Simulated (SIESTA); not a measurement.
## MgTe: single point with PBE

The system is MgTe.

```xyz
4
Lattice="4.5200 0.0000 0.0000 -2.2600 3.9144 0.0000 0.0000 0.0000 7.3300" Properties=species:S:1:pos:R:3 pbc="T T T"
Te    2.2600    1.3048    6.4870
Te    0.0000    2.6096    2.8220
Mg    2.2600    1.3048    3.6650
Mg    0.0000    2.6096    0.0000
```

| Property | Result |
| --- | --- |
| Program | SIESTA 5.4.2 |
| Task | single point |
| Functional | PBE |
| Potentials or basis | PseudoDojo 0.4 standard (PBE files) |
| Basis | DZP (energy shift 0.003 Ry; two zetas on semicore shells) |
| Grid cutoff | 800 Ry |
| Energy shift | 0.003 Ry |
| k mesh | 7 × 7 × 4 |
| Occupations | fermi-dirac, width 0.05 eV |
| Spin | no spin polarisation |

The pressure is 2.9 GPa and the largest force is 0.276 eV/Å. The band gap on the k mesh is 2.54 eV, direct, the hirshfeld charges are Te -0.25; Mg +0.25 e and the voronoi charges are Te -0.33; Mg +0.33 e.

Forces on the atoms (eV/Å):
```
Te   0.000  0.000 -0.275
Te   0.000  0.000 -0.275
Mg   0.000  0.000  0.276
Mg   0.000  0.000  0.276
```

Stress tensor (GPa, compression positive):
```
3.49 0.00 0.00
0.00 3.49 0.00
0.00 0.00 1.77
```

Levels at points of the mesh, in eV from the valence-band top:
```csv
k point,band 22,band 23,band 24,band 25,band 26,band 27,band 28,band 29,band 30,band 31
"(0.00, 0.00, 0.00)",-0.71,-0.71,-0.17,-0.17,0.00,2.54,2.90,5.24,5.24,5.70
"(0.00, 0.00, 0.50)",-2.21,-0.46,-0.46,-0.46,-0.46,3.44,3.44,5.53,5.53,5.53
```

Wall time 49 s on 1 thread of Arm Neoverse V1, on a shared host, peak memory 0.41 GiB.

Caveat: Mulliken charges of long-ranged orbitals can have an unphysical sign; spin-orbit coupling is left out, which moves the levels of the heavy elements; the basis of atomic orbitals isn't converged, which shifts pressures, moduli and gaps. A hybrid or GW would open this gap; PBE tends to underestimate it.
